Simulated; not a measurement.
NaBi, 2 atoms in the cell. It takes space group P4/mmm (No. 123, tetragonal). Conventional cell: a = 3.405 Å, b = 3.405 Å, c = 4.867 Å, α = 90.00°, β = 90.00°, γ = 90.00°. Bi (site symmetry 4/mmm) has 4 Bi at 3.41 Å and 8 Na at 3.42 Å as nearest neighbours. Na (site symmetry 4/mmm) has 4 Na at 3.41 Å and 8 Bi at 3.42 Å as nearest neighbours. The cell is a database's computed one.

| Quantity | Value |
| --- | --- |
| Program | unnamed code |
| Task | band structure |
| Functional | r2SCAN |
| Potentials or basis | built-in PAW |
| Cutoff | 500 eV (not typed: the program's choice for these potentials) |
| k mesh | 8 × 8 × 6 |
| Occupations | fermi-dirac, width 0.05 eV |
| Spin | no spin polarisation |
| Path | [["G", "X", "M", "G", "Z", "R", "A", "Z"], ["X", "R"], ["M", "A"]] |
| Points for each segment of the path | 14 |

Potentials or basis: built-in PAW.

The run is started by

```bash
$ dft run input.yaml --threads 2 --pin off --max-ram 5632MiB --backend cpu --events-out ev --progress --plain --runs-dir out
```

Hardware: 2 threads of Intel(R) Xeon(R) Processor @ 2.50GHz (Skylake/Cascade Lake), with other jobs on the host.

Question: How long does it take, and how much memory?

Answer: Run time: 14 s on 2 threads of Intel(R) Xeon(R) Processor @ 2.50GHz (Skylake/Cascade Lake), with other jobs on the host, peak memory 0.5 GiB. Counts: scf iterations 8, plane waves 1449, k points 60, bands 18.
